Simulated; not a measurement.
Input and output of a relaxation of cell and atoms on Mg2SnO4 (Fd-3m) from a database of computed structures (r2SCAN). It starts from the PBE minimum.

The input:
```yaml
crystal:
  lattice:
    - [0.0, 4.3363853328, 4.3363853328]
    - [4.3363853328, 0.0, 4.3363853328]
    - [4.3363853328, 4.3363853328, 0.0]
  atoms:
    - { symbol: Mg, position: [0.625, 0.625, 0.125] }
    - { symbol: Mg, position: [0.625, 0.625, 0.625] }
    - { symbol: Mg, position: [0.125, 0.625, 0.625] }
    - { symbol: Mg, position: [0.625, 0.125, 0.625] }
    - { symbol: Sn, position: [0.25, 0.25, 0.25] }
    - { symbol: Sn, position: [0.0, 0.0, 0.0] }
    - { symbol: O, position: [0.3826647259, 0.8520058224, 0.3826647259] }
    - { symbol: O, position: [0.8520058224, 0.3826647259, 0.3826647259] }
    - { symbol: O, position: [0.3826647259, 0.3826647259, 0.3826647259] }
    - { symbol: O, position: [0.8673352741, 0.8673352741, 0.3979941776] }
    - { symbol: O, position: [0.3826647259, 0.3826647259, 0.8520058224] }
    - { symbol: O, position: [0.8673352741, 0.3979941776, 0.8673352741] }
    - { symbol: O, position: [0.3979941776, 0.8673352741, 0.8673352741] }
    - { symbol: O, position: [0.8673352741, 0.8673352741, 0.8673352741] }
kpoints:
  mp_grid: { grid: [6, 6, 6] }
hamiltonian:
  xc: r2scan
scf:
  occupations: { method: fermi_dirac, width: 0.02 }
relax:
  f_tol: 0.005
  cell: {}
```

It took 15 s on 1 × NVIDIA H100 80GB HBM3 with 2 threads of AMD EPYC 7R13 Processor (Zen 3) (shared host), load about 3.5 per core; peak host memory 1.3 GiB.

What the program printed (shortened):
```
Functional definition: r2SCAN
Crystal: 14 atoms, lattice volume = 163.085 Å³
Basis set: ecut = 500 eV, 4111 PW (Γ)
Bands: 72, of which v1, the nominal top of the filled ones, is band 58 counted from 1 (57 counted from 0)
Symmetry: 48 space group operations
Space group: Fd-3m (ITA 227)
k-points: 16 of 216
relax step 1: F+E_penalty+E_count = -24345.29612715 eV  max|allowed force component| = 1.393e-1 eV/Å  Δτ_max = 0.0000 Å  P = -5.514 GPa  Ω = 163.085 Å³
relax step 2: F+E_penalty+E_count = -24345.38661301 eV  max|allowed force component| = 6.428e-2 eV/Å  Δτ_max = 0.0075 Å  P = -1.638 GPa  Ω = 159.337 Å³
relax step 3: F+E_penalty+E_count = -24345.39989900 eV  max|allowed force component| = 7.255e-3 eV/Å  Δτ_max = 0.0058 Å  P = +0.056 GPa  Ω = 157.418 Å³
relax step 4: F+E_penalty+E_count = -24345.39990712 eV  max|allowed force component| = 3.005e-4 eV/Å  Δτ_max = 0.0004 Å  P = -0.002 GPa  Ω = 157.456 Å³
relax step 5: F+E_penalty+E_count = -24345.39717894 eV  max|allowed force component| = 2.689e-4 eV/Å  Δτ_max = 0.0000 Å  P = +0.016 GPa  Ω = 157.456 Å³  (SCF on a basis re-selected at this cell)
Free energy (F): -24345.397179 eV
Fermi energy:    8.518186 eV
--- Per-component energies (eV) ---
  E_band       = -1499.832491
  E_kinetic    = 2106.152140
  E_local      = -9792.669273
  E_nonlocal   = 701.062805
  E_hartree    = 3926.471613
  E_xc         = -1448.150490
  E_vxc        = -1218.275491
  E_paw        = -10804.808689
  E_vpaw       = -1227.636638
  E_vtau       = 78.582180
  E_ewald      = -9034.574091
  E_core_change = 1.110280
--- Stress (GPa, compression-positive) ---
        0.015638       0.000000       0.000000
        0.000000       0.015638       0.000000
        0.000000       0.000000       0.015638
  P = ⅓ Tr σ = 0.0156 GPa (0.156 kbar)
--- Relaxed structure (4 steps of the walk, 4 accepted, 1 SCFs on fresh bases) ---
  F+E_penalty+E_count = -24345.39717894 eV   max|allowed force component| = 2.689e-4 eV/Å
  cell:  # Å, volume = 157.4557 Å³
    - [0.000000, 4.285907, 4.285907]
    - [4.285907, 0.000000, 4.285907]
    - [4.285907, 4.285907, 0.000000]
  atoms:
    - { symbol: Mg, position: [0.625000, 0.625000, 0.125000] }
    - { symbol: Mg, position: [0.625000, 0.625000, 0.625000] }
    - { symbol: Mg, position: [0.125000, 0.625000, 0.625000] }
    - { symbol: Mg, position: [0.625000, 0.125000, 0.625000] }
    - { symbol: Sn, position: [0.250000, 0.250000, 0.250000] }
    - { symbol: Sn, position: [0.000000, 0.000000, 0.000000] }
    - { symbol: O, position: [0.382575, 0.852276, 0.382575] }
    - { symbol: O, position: [0.852276, 0.382575, 0.382575] }
    - { symbol: O, position: [0.382575, 0.382575, 0.382575] }
    - { symbol: O, position: [0.867425, 0.867425, 0.397724] }
    - { symbol: O, position: [0.382575, 0.382575, 0.852276] }
    - { symbol: O, position: [0.867425, 0.397724, 0.867425] }
    - { symbol: O, position: [0.397724, 0.867425, 0.867425] }
    - { symbol: O, position: [0.867425, 0.867425, 0.867425] }
```

In 4 steps the volume changed by -3.5 %; between the first SCF and the last, each on a basis chosen for its cell, the energy fell by 7.2 meV an atom. At the end: space group Fd-3m (No. 227), cubic; conventional cell a = 8.572 Å, 11.25 Å³ an atom. Around Mg lie 6 O at 2.08 Å; around Sn lie 4 O at 1.97 Å; around O lie 1 Sn at 1.97 Å and 3 Mg at 2.08 Å.

(Simulation; spin polarisation is off.)
